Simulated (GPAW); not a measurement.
Crystal: SiC (Moissanite).

```
CELL_PARAMETERS angstrom
3.07600 0.00000 0.00000
-1.53800 2.66389 0.00000
0.00000 0.00000 5.04800
ATOMIC_POSITIONS crystal
Si 0.66667 0.33333 0.50000
Si 0.33333 0.66667 0.00000
C 0.66667 0.33333 0.88500
C 0.33333 0.66667 0.38500
```

| Item | Value |
| --- | --- |
| Program | GPAW 26.7.0 |
| Task | relaxation of cell and atoms |
| Functional | TASK |
| Potentials or basis | GPAW PAW data sets (gpaw-data 1.2.1) |
| Cutoff | 800 eV |
| Basis | pw |
| k mesh | 7 × 7 × 4 |
| Occupations | fermi-dirac, width 0.05 eV |
| Spin | no spin polarisation |

At the start: pressure 8.8 GPa; volume 10.34 Å³/atom.

Question: Where does the relaxation end?

Answer: Over 6 steps the energy falls by 20.3 meV/atom and the volume is 10.73 Å³/atom (+3.7 %); space group P6_3mc (No. 186, to 0.05 Å).

Step by step:
```tsv
step	energy change (eV)	largest force (eV/Å)	pressure (GPa)	volume (Å³)
1	0.0000	0.8071	8.75	41.36
2	-0.0419	0.4085	7.05	41.62
3	-0.0684	0.1707	4.03	42.14
4	-0.0733	0.1509	3.02	42.32
5	-0.0811	0.0087	0.05	42.89
6	-0.0812	0.0010	-0.01	42.90
```

Final structure:
```
CELL_PARAMETERS angstrom
3.11446 0.00000 0.00000
-1.55723 2.69720 0.00000
0.00000 0.00000 5.10721
ATOMIC_POSITIONS crystal
Si 0.66667 0.33333 0.50450
Si 0.33333 0.66667 0.00450
C 0.66667 0.33333 0.88050
C 0.33333 0.66667 0.38050
```

Caveat: the real-space grid changes only in steps as the cell moves; the PAW data sets were made with another functional, which shifts forces and pressure a little.

The TASK cell relaxation behind this (4 atoms in its input) took 8.9 min of wall time on one thread of Arm Neoverse V2. The host was shared with other jobs, which can slow a run.
